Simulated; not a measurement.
# K2Se: relaxation and set-up runs

Aim: relax K2Se, then run the references that a scan would need.

Computed with an electronic-structure code (DFT PBE, scalar-relativistic, plane waves, PAW, unless a step's input says otherwise).

### Step 1. Starting point

The structure is cubic, space group Fm-3m (No. 225). Conventional cell: a = 7.676 Å, b = 7.676 Å, c = 7.676 Å, α = 90.00°, β = 90.00°, γ = 90.00°. Around K (site symmetry -43m) lie 4 Se at 3.32 Å. Around Se (site symmetry m-3m) lie 8 K at 3.32 Å.

Structure file:

```
CELL_PARAMETERS angstrom
0.00000 3.83800 3.83800
3.83800 0.00000 3.83800
3.83800 3.83800 0.00000
ATOMIC_POSITIONS crystal
K 0.25000 0.25000 0.25000
K 0.75000 0.75000 0.75000
Se 0.00000 0.00000 0.00000
```

Source of the structure: the Crystallography Open Database.

### Step 2. Probe: one point at the start

The input, input.yaml:

```yaml
crystal:
  lattice:
    - [0.0, 3.838, 3.838]
    - [3.838, 0.0, 3.838]
    - [3.838, 3.838, 0.0]
  atoms:
    - { symbol: K, position: [0.25, 0.25, 0.25] }
    - { symbol: K, position: [0.75, 0.75, 0.75] }
    - { symbol: Se, position: [0.0, 0.0, 0.0] }
basis:
  ecutwfc: 420
kpoints:
  mp_grid: { grid: [4, 4, 4] }
hamiltonian:
  xc: pbe
scf:
  occupations: { method: gaussian, width: 0.1 }
output:
  forces: true
  stress: true
  eigenvalues: true
```

Launch:

```bash
$ dft run input.yaml --threads 1 --pin off --max-ram 3072MiB --backend cpu --events-out ev --progress --plain --runs-dir out
```

Log, shortened:

```text
[...]
SCF converged after 6 iterations
Free energy (F): -8547.970020 eV
[...]
E sigma→0 (E₀):  -8547.970020 eV
Fermi energy:    3.902364 eV
[...]
--- Forces (eV/Å), atoms counted from 1 ---
  atom   1  K     -0.00000000     0.00000000    -0.00000000
  atom   2  K     -0.00000000    -0.00000000    -0.00000000
  atom   3  Se    -0.00000000     0.00000000     0.00000000
[...]
--- Stress (GPa, compression-positive) ---
        0.461208      -0.000000       0.000000
       -0.000000       0.461208       0.000000
       -0.000000       0.000000       0.461208
  P = ⅓ Tr σ = 0.4612 GPa (4.612 kbar)
--- Band table (eV; the first three rows and the last of 8) ---
  k-point 0: bands = ["-42.0111", "-42.0111", "-42.0111", "-42.0094", "-42.0094", "-26.5186", "-26.4641", "-10.0947", "-10.0947", "-10.0947", "-9.9168", "-9.9168", "-9.9168", "-7.1994", "2.6868", "2.6868", "2.6868", "4.9743", "8.1435", "8.1435", "10.1480"]
[...]
```

It took 1.4 s on 1 thread of Arm Neoverse V1, shared host; peak memory 0.33 GiB.

Read-out: pressure 0.5 GPa, largest force 0.00 eV/Å, gap on this mesh 2.15 eV. The gap decides the next run's mesh: 6×6×6 points and a smearing of 0.02 eV.

### Step 3. The relaxation

Edit input.yaml of step 2 so:

```diff
@@ -12,3 +12,3 @@
 kpoints:
-  mp_grid: { grid: [4, 4, 4] }
+  mp_grid: { grid: [6, 6, 6] }
 hamiltonian:
@@ -16,3 +16,3 @@
 scf:
-  occupations: { method: gaussian, width: 0.1 }
+  occupations: { method: gaussian, width: 0.02 }
 output:
@@ -21 +21,6 @@
   eigenvalues: true
+relax:
+  adjacent_minimum: "off"
+  f_tol: 0.005
+  max_steps: 80
+  cell: { stress_tol: 0.05 }
```

Launch:

```bash
$ dft run input.yaml --threads 1 --pin off --max-ram 3072MiB --backend cpu --events-out ev --progress --plain --runs-dir out
```

Log:

```text
Warning: RAYON_NUM_THREADS=1 ignored (pool sized by the plan → 1); use --threads N
Engine: dft, aarch64-unknown-linux-gnu
Pseudopotentials: kind: paw
Pseudopotential: K, paw, valence charge 9, recommended cutoff 420 eV (normal), K.paw
Pseudopotential: Se, paw, valence charge 16, recommended cutoff 420 eV (normal), Se.paw
Functional definition: PBE
  parameter kappa = 0.804
  parameter beta = 0.06672455060314922
  exchange = pbe_x(kappa = kappa, mu = beta*pi^2/3)
  correlation = pbe_c(beta = beta)
Crystal: 3 atoms, lattice volume = 113.069 Å³
Basis set: ecut = 420 eV, 2229 PW (Γ), exchange–correlation on 80×80×80 points (8 copies of the dense FFT grid, shifted against one another)
Bands: 21, of which v1, the nominal top of the filled ones, is band 17 counted from 1 (16 counted from 0)
Symmetry: 48 space group operations
Space group: Fm-3m (ITA 225), of the structure as read, at distance tolerance 4.8e-5 Å
k-points: 16 of 216
Non-local potential: K, projectors of the file, l = 0: 3, l = 1: 2, l = 2: 2
Non-local potential: Se, projectors of the file, l = 0: 2, l = 1: 2, l = 2: 3, l = 3: 1
PAW form: soft (Blöchl's): semilocal exchange-correlation on the pseudo side does not see the compensation charge
PAW one-centre angular grid: K, 110 points (default); XC on 64 Gauss nodes
PAW one-centre angular grid: Se, 590 points (default); XC on 64 Gauss nodes
Initial density: superposition of atomic densities (neutral atoms: chi_scale 0, normalization atom), corrected by the library's trained network
Initial wavefunctions: pseudopotential atomic-orbital guess
Functional: x = pbe(κ = 0.804, μ = 0.2195149727645171), c = pbe(β = 0.06672455060314922)
SCF iter   1: F=—  HF=-8547.971672 eV  |F-HF|=—  |Δ(HF+E_count)|=         —  Δρ=5.09e-4  dr2=4.06e-4  ethr=1.77e-3  ⟨swp⟩=6.6  Hψ=1689  notcnv=0
preconditioner: auto → none  [insulator: Δε(μ)=2.171 eV  Ē_g=13.922 eV  σ=0.020 eV  W_gap=1.00  n_scr=14 (ndim 8)  ℏωp=15.6 eV  f_vac=0.193  D(μ)=0.00/eV (n_scr^D=0)  ε∞_Penn≈2.3]
SCF iter   2: F=—  HF=-8547.970495 eV  |F-HF|=—  |Δ(HF+E_count)|=   1.18e-3  Δρ=2.55e-4  dr2=1.33e-4  ethr=1.19e-6  ⟨swp⟩=2.0  Hψ=717  notcnv=0
SCF iter   3: F=—  HF=-8547.970481 eV  |F-HF|=—  |Δ(HF+E_count)|=   1.45e-5  Δρ=1.02e-4  dr2=1.12e-5  ethr=3.91e-7  ⟨swp⟩=2.1  Hψ=418  notcnv=0
SCF iter   4: F=—  HF=-8547.970519 eV  |F-HF|=—  |Δ(HF+E_count)|=   3.83e-5  Δρ=4.54e-5  dr2=2.19e-6  ethr=3.29e-8  ⟨swp⟩=2.0  Hψ=553  notcnv=0
SCF iter   5: F=—  HF=-8547.970519 eV  |F-HF|=—  |Δ(HF+E_count)|=   2.22e-7  Δρ=2.22e-5  dr2=5.45e-7  ethr=6.43e-9  ⟨swp⟩=2.0  Hψ=604  notcnv=0
SCF iter   6: F=-8547.970519 eV  HF=-8547.970519 eV  |F-HF|=8.56e-9  |Δ(HF+E_count)|=   5.91e-8  Δρ=1.17e-6  dr2=4.75e-9  ethr=2.94e-10  ⟨swp⟩=2.2  Hψ=1237  notcnv=0
SCF 1 converged in 6 iterations: F = -8547.970519 eV  dr2 = 4.75e-9
relax step   1: F+E_penalty+E_count = -8547.97051894 eV  Δ(F+E_penalty+E_count) = +0.000e0 eV  max|allowed force component| = 1.850e-17 eV/Å  Δτ_max = 0.0000 Å  P = +0.462 GPa  Ω = 113.069 Å³  (6 SCF iters, dr2 threshold 1.00e-7 eV, accepted)
Crystal: 3 atoms, lattice volume = 114.646 Å³
Initial density: handed on by an earlier stage of this run
Initial wavefunctions: those handed on with the density
iter 1 solved again at ethr=1.08e-6 eV; its pass at ethr=3.10e-3 eV (dr2=3.66e-4 eV) is discarded
SCF iter   1: F=—  HF=-8547.973913 eV  |F-HF|=—  |Δ(HF+E_count)|=         —  Δρ=4.47e-4  dr2=4.16e-4  ethr=1.08e-6  ⟨swp⟩=2.2  Hψ=1906  notcnv=0
preconditioner: auto → none  [insulator: Δε(μ)=2.144 eV  Ē_g=13.906 eV  σ=0.020 eV  W_gap=1.00  n_scr=14 (ndim 8)  ℏωp=15.5 eV  f_vac=0.198  D(μ)=0.00/eV (n_scr^D=0)  ε∞_Penn≈2.2]
SCF iter   2: F=—  HF=-8547.973833 eV  |F-HF|=—  |Δ(HF+E_count)|=   7.91e-5  Δρ=1.68e-4  dr2=7.13e-5  ethr=1.08e-6  ⟨swp⟩=3.0  Hψ=623  notcnv=0
SCF iter   3: F=—  HF=-8547.973831 eV  |F-HF|=—  |Δ(HF+E_count)|=   2.85e-6  Δρ=7.94e-5  dr2=1.02e-5  ethr=2.10e-7  ⟨swp⟩=2.0  Hψ=413  notcnv=0
SCF iter   4: F=—  HF=-8547.973843 eV  |F-HF|=—  |Δ(HF+E_count)|=   1.26e-5  Δρ=9.92e-6  dr2=3.19e-7  ethr=3.01e-8  ⟨swp⟩=2.4  Hψ=471  notcnv=0
SCF iter   5: F=-8547.973844 eV  HF=-8547.973844 eV  |F-HF|=5.42e-8  |Δ(HF+E_count)|=   4.46e-7  Δρ=3.92e-6  dr2=1.45e-8  ethr=8.82e-10  ⟨swp⟩=6.1  Hψ=1536  notcnv=0
SCF 2 converged in 5 iterations: F = -8547.973844 eV  dr2 = 1.45e-8
relax step   2: F+E_penalty+E_count = -8547.97384369 eV  Δ(F+E_penalty+E_count) = -3.325e-3 eV  max|allowed force component| = 6.939e-17 eV/Å  Δτ_max = 0.0000 Å  P = +0.222 GPa  Ω = 114.646 Å³  energy of the carried Pulay correction = -2.429e-5 eV  (5 SCF iters, dr2 threshold 3.00e-7 eV, accepted)
Crystal: 3 atoms, lattice volume = 116.144 Å³
iter 1 solved again at ethr=1.00e-6 eV; its pass at ethr=3.10e-3 eV (dr2=3.40e-4 eV) is discarded
SCF iter   1: F=—  HF=-8547.974956 eV  |F-HF|=—  |Δ(HF+E_count)|=         —  Δρ=4.25e-4  dr2=3.85e-4  ethr=1.00e-6  ⟨swp⟩=2.0  Hψ=1943  notcnv=0
preconditioner: auto → none  [insulator: Δε(μ)=2.115 eV  Ē_g=13.891 eV  σ=0.020 eV  W_gap=1.00  n_scr=14 (ndim 8)  ℏωp=15.4 eV  f_vac=0.203  D(μ)=0.00/eV (n_scr^D=0)  ε∞_Penn≈2.2]
SCF iter   2: F=—  HF=-8547.974884 eV  |F-HF|=—  |Δ(HF+E_count)|=   7.20e-5  Δρ=1.59e-4  dr2=6.71e-5  ethr=1.00e-6  ⟨swp⟩=3.0  Hψ=609  notcnv=0
SCF iter   3: F=—  HF=-8547.974881 eV  |F-HF|=—  |Δ(HF+E_count)|=   3.11e-6  Δρ=7.41e-5  dr2=9.26e-6  ethr=1.97e-7  ⟨swp⟩=2.0  Hψ=413  notcnv=0
SCF iter   4: F=—  HF=-8547.974893 eV  |F-HF|=—  |Δ(HF+E_count)|=   1.18e-5  Δρ=9.82e-6  dr2=3.24e-7  ethr=2.72e-8  ⟨swp⟩=2.8  Hψ=575  notcnv=0
SCF iter   5: F=-8547.974893 eV  HF=-8547.974893 eV  |F-HF|=5.32e-8  |Δ(HF+E_count)|=   4.19e-7  Δρ=3.95e-6  dr2=1.51e-8  ethr=3.62e-10  ⟨swp⟩=6.2  Hψ=1607  notcnv=0
SCF 3 converged in 5 iterations: F = -8547.974893 eV  dr2 = 1.51e-8
relax step   3: F+E_penalty+E_count = -8547.97489329 eV  Δ(F+E_penalty+E_count) = -1.050e-3 eV  max|allowed force component| = 3.200e-17 eV/Å  Δτ_max = 0.0000 Å  P = +0.010 GPa  Ω = 116.144 Å³  energy of the carried Pulay correction = -4.706e-5 eV  (5 SCF iters, dr2 threshold 1.23e-7 eV, accepted)
Initial wavefunctions: pseudopotential atomic-orbital guess (no wavefunctions were taken with the density)
iter 1 solved again at ethr=1.54e-7 eV; its pass at ethr=3.10e-3 eV (dr2=5.24e-5 eV) is discarded
SCF iter   1: F=—  HF=-8547.967022 eV  |F-HF|=—  |Δ(HF+E_count)|=         —  Δρ=3.32e-4  dr2=8.47e-6  ethr=1.54e-7  ⟨swp⟩=3.5  Hψ=2642  notcnv=0
preconditioner: auto → none  [insulator: Δε(μ)=2.103 eV  Ē_g=13.892 eV  σ=0.020 eV  W_gap=1.00  n_scr=14 (ndim 8)  ℏωp=15.4 eV  f_vac=0.199  D(μ)=0.00/eV (n_scr^D=0)  ε∞_Penn≈2.2]
SCF iter   2: F=—  HF=-8547.972666 eV  |F-HF|=—  |Δ(HF+E_count)|=   5.64e-3  Δρ=1.69e-4  dr2=4.31e-6  ethr=2.49e-8  ⟨swp⟩=2.0  Hψ=541  notcnv=0
SCF iter   3: F=—  HF=-8547.973602 eV  |F-HF|=—  |Δ(HF+E_count)|=   9.36e-4  Δρ=1.24e-4  dr2=8.00e-7  ethr=1.27e-8  ⟨swp⟩=2.0  Hψ=400  notcnv=0
SCF iter   4: F=—  HF=-8547.974909 eV  |F-HF|=—  |Δ(HF+E_count)|=   1.31e-3  Δρ=1.86e-5  dr2=9.86e-8  ethr=2.35e-9  ⟨swp⟩=2.5  Hψ=532  notcnv=0
SCF iter   5: F=—  HF=-8547.974937 eV  |F-HF|=—  |Δ(HF+E_count)|=   2.77e-5  Δρ=2.30e-6  dr2=5.25e-9  ethr=2.90e-10  ⟨swp⟩=2.0  Hψ=608  notcnv=0
SCF iter   6: F=—  HF=-8547.974938 eV  |F-HF|=—  |Δ(HF+E_count)|=   3.09e-7  Δρ=6.51e-7  dr2=1.42e-9  ethr=1.54e-11  ⟨swp⟩=2.1  Hψ=610  notcnv=0
SCF iter   7: F=—  HF=-8547.974938 eV  |F-HF|=—  |Δ(HF+E_count)|=  7.09e-10  Δρ=1.09e-7  dr2=3.38e-11  ethr=4.18e-12  ⟨swp⟩=2.0  Hψ=400  notcnv=0
SCF iter   8: F=-8547.974938 eV  HF=-8547.974938 eV  |F-HF|=1.82e-12  |Δ(HF+E_count)|=  5.28e-11  Δρ=1.85e-8  dr2=6.85e-13  ethr=1.00e-12  ⟨swp⟩=5.1  Hψ=1208  notcnv=0
SCF 4 converged in 8 iterations: F = -8547.974938 eV  dr2 = 6.85e-13
relax step   4: F+E_penalty+E_count = -8547.97493753 eV  Δ(F+E_penalty+E_count) = -4.424e-5 eV  max|allowed force component| = 3.585e-17 eV/Å  Δτ_max = 0.0000 Å  P = +0.009 GPa  Ω = 116.144 Å³  stress off target by 9.46e-3 GPa  SCF on the basis re-selected at this cell (its energy is not comparable with the rows above)  (8 SCF iters)
basis re-selected at this cell: Δ(F+E_penalty+E_count) = -4.424e-5 eV, ΔP = -0.000 GPa vs the last step (what re-selecting the basis moved, of the pressure what is left beyond the Pulay correction that the steps carried, after the strain that the cell walked since its last selection, with what the two solves' SCF thresholds leave and, on support functions, any second-order correction that the steps lacked; it is no measure of the basis error at this ecutwfc). This SCF's stress stands 9.46e-3 GPa from its target on what of the cell is left free (relax.cell.stress_tol is 5.00e-2 GPa) and its largest allowed force component is 3.59e-17 eV/Å (relax.f_tol is 5.00e-3 eV/Å): within both
SCF converged after 8 iterations
Free energy (F): -8547.974938 eV
Harris-Foulkes:  -8547.974938 eV  (|F-HF|=1.82e-12)
Internal energy: -8547.974938 eV  (E = F + TS)
E sigma→0 (E₀):  -8547.974938 eV
Fermi energy:    3.695336 eV
--- Per-component energies (eV) ---
  E_band       = -651.767776
  E_kinetic    = 627.458769
  E_local      = -4317.920689  (includes V_loc(G=0)·N_el)
  E_nonlocal   = -570.567390
  E_hartree    = 1938.566315
  E_xc         = -375.417782
  E_vxc        = -429.101855  (∫ρ·V_xc dr)
  E_paw        = -3474.998729  (= ΣΔE_a)
  E_vpaw       = 161.231334  (= ΣTr[D̂ρ^β])
  E_aug_tail   = -0.000599  (compensation charges beyond the density's cutoff)
  E_ewald      = -2375.094832
  E_smearing   = -0.000000  (= −TS)
  E_closure    = 0.000000  (closes the sum)
  Σ components = -8547.974938   (vs F -8547.974938, Δ=0.00e0)
--- Forces (eV/Å), atoms counted from 1 ---
  atom   1  K      0.00000000     0.00000000     0.00000000
  atom   2  K     -0.00000000    -0.00000000    -0.00000000
  atom   3  Se    -0.00000000     0.00000000     0.00000000
  max |Σ_I F_I| component: 9.25e-18 eV/Å
--- Stress (GPa, compression-positive) ---
        0.009459      -0.000000      -0.000000
       -0.000000       0.009459      -0.000000
        0.000000      -0.000000       0.009459
  P = ⅓ Tr σ = 0.0095 GPa (0.095 kbar)
--- Band table (eV; the first three rows and the last of 16) ---
  k-point 0: bands = ["-42.1993", "-42.1993", "-42.1993", "-42.1977", "-42.1977", "-26.7426", "-26.6939", "-10.3108", "-10.3108", "-10.3108", "-10.1463", "-10.1463", "-10.1463", "-7.3541", "2.5339", "2.5339", "2.5339", "4.7423", "7.9618", "7.9618", "9.8850"]
  k-point 1: bands = ["-42.1993", "-42.1993", "-42.1993", "-42.1977", "-42.1977", "-26.7392", "-26.6970", "-10.3063", "-10.3010", "-10.3010", "-10.1751", "-10.1585", "-10.1585", "-7.3164", "2.3260", "2.5567", "2.5567", "5.2889", "7.9710", "7.9710", "9.2901"]
  k-point 2: bands = ["-42.1993", "-42.1993", "-42.1993", "-42.1977", "-42.1977", "-26.7300", "-26.7056", "-10.3012", "-10.2734", "-10.2734", "-10.2261", "-10.1909", "-10.1909", "-7.2445", "2.0829", "2.6020", "2.6020", "6.2904", "8.0595", "8.0595", "8.1909"]
  k-point 15: bands = ["-42.1993", "-42.1993", "-42.1993", "-42.1977", "-42.1977", "-26.7215", "-26.7134", "-10.4406", "-10.3638", "-10.2954", "-10.1802", "-10.1160", "-10.1054", "-7.1727", "2.0882", "2.4516", "2.6328", "6.1913", "7.8167", "8.4806", "9.0717"]
--- Relaxed structure (3 steps of the walk, 3 accepted, 1 SCFs on fresh bases) ---
  F+E_penalty+E_count = -8547.97493753 eV   max|allowed force component| = 3.585e-17 eV/Å   (the final SCF, on the basis selected at the relaxed cell)
  cell:  # Å, volume = 116.1440 Å³
    - [1.7833802115134566e-34, 3.8724772278879236, 3.8724772278879236]
    - [3.8724772278879236, -1.2738430082238976e-35, 3.8724772278879236]
    - [3.8724772278879236, 3.8724772278879236, 6.369215041119487e-35]
  atoms:
    - { symbol: K, position: [0.25, 0.25, 0.25] }
    - { symbol: K, position: [0.75, 0.75, 0.75] }
    - { symbol: Se, position: [-5.575617927124185e-35, 5.018056134411766e-35, -1.53329492995915e-35] }
```

Wall time 9.5 s (1 thread of Arm Neoverse V1, shared host); peak memory 0.38 GiB.

Relaxation path:

```
step  energy from step 1 (eV/cell)  largest force component (eV/Å)  pressure (GPa)  volume (Å³)
   1                        0.0000                          0.0000            0.46       113.07
   2                       -0.0033                          0.0000            0.22       114.65
   3                       -0.0044                          0.0000            0.01       116.14
   4                       -0.0044                          0.0000            0.01       116.14
```

Step 1 is the start. Step 4 repeats the geometry before it on a plane-wave basis chosen anew for that cell, so its energy need not be comparable with the rows above.

Lengths and angles in the start's conventional setting:

|  | before | after | change |
| --- | --- | --- | --- |
| a (Å) | 7.676 | 7.745 | +0.9 % |
| b (Å) | 7.676 | 7.745 | +0.9 % |
| c (Å) | 7.676 | 7.745 | +0.9 % |
| volume (Å³/atom) | 37.69 | 38.71 | +2.7 % |
| shortest distance (Å) | 3.324 | 3.354 | +0.9 % |
| space group (0.01 Å) | Fm-3m | Fm-3m | same |

The run keeps the 48 symmetry operations of the start, so it could not have lowered the symmetry.

(Part 1 of 3 ends here.)
